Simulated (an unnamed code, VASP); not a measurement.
## HBr: VASP beside the unnamed code

Contents of INCAR:

```
ALGO = Normal ; EDIFF = 1E-7
ENCUT = 520 ; GGA = PE
ISIF = 2 ; ISMEAR = -1
LASPH = True ; LCHARG = False
LREAL = False ; LWAVE = False
NBANDS = 11 ; NELM = 100
PREC = Accurate ; SIGMA = 0.05
```

KPOINTS

```
k-points
0
Gamma
  8 8 8
```

POSCAR

```
HBr
1.0
    0.0000000000      2.7818872198      2.9905287613
    2.7399616146      0.0000000000      2.9905287613
    2.7399616146      2.7818872198      0.0000000000
Br H
1 1
Direct
    0.5000000000      0.5000000000      0.5000000000
    0.0000000000      0.0000000000      0.0000000000
```

Contents of input.yaml:

```yaml
crystal:
  lattice:
    - [0.0, 2.7818872198, 2.9905287613]
    - [2.7399616146, 0.0, 2.9905287613]
    - [2.7399616146, 2.7818872198, 0.0]
  atoms:
    - { symbol: Br, position: [0.5, 0.5, 0.5] }
    - { symbol: H, position: [0.0, 0.0, 0.0] }
hamiltonian:
  xc: pbe
  pseudopotentials: { kind: paw }
kpoints:
  mp_grid: { grid: [8, 8, 8] }
scf:
  occupations: { method: fermi_dirac, width: 0.05 }
output:
  forces: true
  stress: true
  eigenvalues: true
```

Change from the starting cell: volume scaled by 0.96.

Alike in both runs: task single point; functional PBE; k mesh 8 × 8 × 8; occupations fermi-dirac, width 0.05 eV; no spin polarisation.

|  | VASP | unnamed code |
| --- | --- | --- |
| version | VASP 6.6.1 | unnamed code |
| potentials or method | VASP PAW PBE potentials, release 64 (Br, H) | unnamed-code PAW |
| plane-wave cutoff (eV) | 520 | 420 |
| valence electrons in the cell | 8 | 8 |

|  | VASP | unnamed code | unnamed code less VASP |
| --- | --- | --- | --- |
| gap on the k mesh at the Fermi level (eV) | none | none | - |
| pressure (GPa) | -7.1 | -7.1 | +0.02 |
| largest component of the traceless stress (GPa) | 3.37 | 3.37 | +0.001 |

A gap of «none» marks a metal or a gap that the smearing closes.

How long it took:

|  | VASP | unnamed code |
| --- | --- | --- |
| wall time | not given | 0.93 s |
| run on | 1 core | 2 threads |
| processor | Intel Xeon Platinum 8488C (Sapphire Rapids) | Arm Neoverse V2 |
| launch command | `mpirun -np 1 vasp_std > vasp.out` | `dft run input.yaml --threads 2 --pin off --max-ram 5120MiB --backend cpu --events-out ev --progress --plain --runs-dir out` |

Each run was timed once on a shared host, so it is rough. A run may also have computed things that aren't shown. The unnamed code was a development build.
